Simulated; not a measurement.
**Ca2AsI: an axial (c/a) deformation path**

The task here is to estimate one member of a computed series from the others.

Program: an electronic-structure code. Level of theory: DFT PBEsol, scalar-relativistic, plane waves, PAW. These are calculated values, not measurements.

## The system as given

The structure is trigonal, space group R-3m (No. 166). Conventional cell: a = 4.397 Å, b = 4.397 Å, c = 22.290 Å, α = 90.00°, β = 90.00°, γ = 120.00°. Ca (site symmetry 3m) is surrounded by 3 As at 2.92 Å and 3 I at 3.41 Å. Around As (site symmetry -3m) lie 6 Ca at 2.92 Å. I (site symmetry -3m) has 6 Ca at 3.41 Å as nearest neighbours.

Coordinates:

```cif
data_structure
_symmetry_space_group_name_H-M 'P 1'
_symmetry_Int_Tables_number 1
_cell_length_a 7.8517
_cell_length_b 7.8517
_cell_length_c 7.8517
_cell_angle_alpha 32.521
_cell_angle_beta 32.521
_cell_angle_gamma 32.521
_cell_volume 124.40
loop_
_atom_site_label
_atom_site_type_symbol
_atom_site_fract_x
_atom_site_fract_y
_atom_site_fract_z
_atom_site_occupancy
Ca1 Ca 0.23130 0.23130 0.23130 1
Ca2 Ca 0.76870 0.76870 0.76870 1
As1 As 0.50000 0.50000 0.50000 1
I1 I 0.00000 0.00000 0.00000 1
```

The cell is taken as given, not relaxed at this level.

Set-up of the first run:

At fixed volume and fractional coordinates, lengths along (0.000, 0.000, 1.000) are scaled against those across it; ρ is that ratio over its starting value.

input.yaml

```yaml
crystal:
  lattice:
    - [2.3208834758, 1.3399626995, 6.6670661509]
    - [-2.3208834758, 1.3399626995, 6.6670661509]
    - [0.0, -2.679925399, 6.6670661509]
  atoms:
    - { symbol: Ca, position: [0.2313, 0.2313, 0.2313] }
    - { symbol: Ca, position: [0.7687, 0.7687, 0.7687] }
    - { symbol: As, position: [0.5, 0.5, 0.5] }
    - { symbol: I, position: [0.0, 0.0, 0.0] }
basis:
  ecutwfc: 420
kpoints:
  mp_grid: { grid: [9, 9, 9] }
hamiltonian:
  xc: pbesol
scf:
  occupations: { method: gaussian, width: 0.05 }
output:
  forces: true
  stress: true
  eigenvalues: true
```

On the command line:

```
dft run input.yaml --threads 1 --pin off --max-ram 1228MiB --backend cpu --events-out ev --progress --plain --runs-dir out
```

Among the steps run: ρ = 0.850; At ρ = 1.200; ρ = 0.920; Point ρ = 1.100.

One table of the session follows, with a row left open; its other results are not shown here.

The scan, with free energies counted from the undisturbed cell:

```
    ρ  ΔE (meV/atom)  pressure (GPa)  gap on the mesh (eV)
0.850           64.0            -2.0                  1.32
0.920           20.0            -1.7                  1.62
1.000            0.0            -1.4                  1.52
1.100              ?               ?                     ?
1.200           84.2            -1.1                  0.95
```

Estimate the missing values for ρ = 1.100.

Worked estimate for «ΔE (meV/atom)». A straight line through the neighbours (1.000, 0.0) and (1.200, 84.2) gives 0.0 + (84.2 − 0.0) × (1.100 − 1.000) / (1.200 − 1.000) = 42.1; a parabola fitted to 3 rows on both sides gives 18.1.

The run gave: ΔE (meV/atom): 19.3; pressure (GPa): -1.2; gap on the mesh (eV): 1.29. In «ΔE (meV/atom)» the line misses by +22.8 and the parabola by -1.2.

Cost: 4 of the runs behind this (PBEsol single point; inputs of 4 atoms) took 9.5 to 11 s of wall time each, on one thread (processor not recorded). The program was a development build.
